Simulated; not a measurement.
## Relaxing Be₁₂Cr

Theory: DFT PBE, scalar-relativistic, plane waves, PAW. Cutoff 420 eV, Γ-centred k mesh, Gaussian smearing, collinear spin, first started from parallel moments.

A relaxed cell is given with its space group left out.

```xyz
13
Lattice="-3.5990 3.5990 2.0585 3.5990 -3.5990 2.0585 3.5990 3.5990 -2.0585" Properties=species:S:1:pos:R:3 pbc="T T T"
Be    2.0760    3.5990    0.0000
Be    1.7995   -1.7995    1.0292
Be    1.7995    1.7995   -1.0292
Be    1.7995    1.7995    1.0292
Be   -1.7995    1.7995    1.0292
Be    4.6929    0.0000    0.0000
Be    0.0000    2.5051    0.0000
Be    0.0000    4.6929    0.0000
Be    2.5051    0.0000    0.0000
Be    1.5230    0.0000    2.0585
Be    3.5990    2.0760    0.0000
Be    0.0000    1.5230    2.0585
Cr    0.0000    0.0000    0.0000
```

The zero of energy is the elements' standard structures at the same level; no fitted shifts are applied.

Question: What space group does it have?

Answer: I4/mmm (No. 139). Conventional cell: a = 7.198 Å, c = 4.117 Å. Be on Wyckoff site j (4 atoms of the primitive cell) has 6 Be at 2.09–2.15 Å, 4 Be at 2.28–2.35 Å and 2 Cr at 2.56 Å; Be on Wyckoff site f (4 atoms of the primitive cell) is coordinated by 10 Be at 2.06–2.19 Å; around Be on Wyckoff site i (4 atoms of the primitive cell) lie 9 Be at 2.19–2.35 Å, 1 Cr at 2.51 Å and 4 Be at 2.58 Å; Cr has 12 Be at 2.51–2.56 Å and 8 Be at 2.75 Å.

Question: How far does it lie from the elements in energy?

Answer: -0.05 eV/atom.

Question: Is it a metal?

Answer: Yes, bands cross the Fermi level on the 10×10×10 mesh.

Question: What net moment does it keep?

Answer: 0.11 μB per atom, with site moments up to 1.61 μB.

The final run used a 10×10×10 mesh on its 13-atom cell and 0.10 eV smearing. The k mesh leaves about 4 meV/atom of noise in metals.

Cost: 3 runs of about 9.9 core-minutes in all, on Intel Xeon 6975P-C (Granite Rapids) (shared hosts).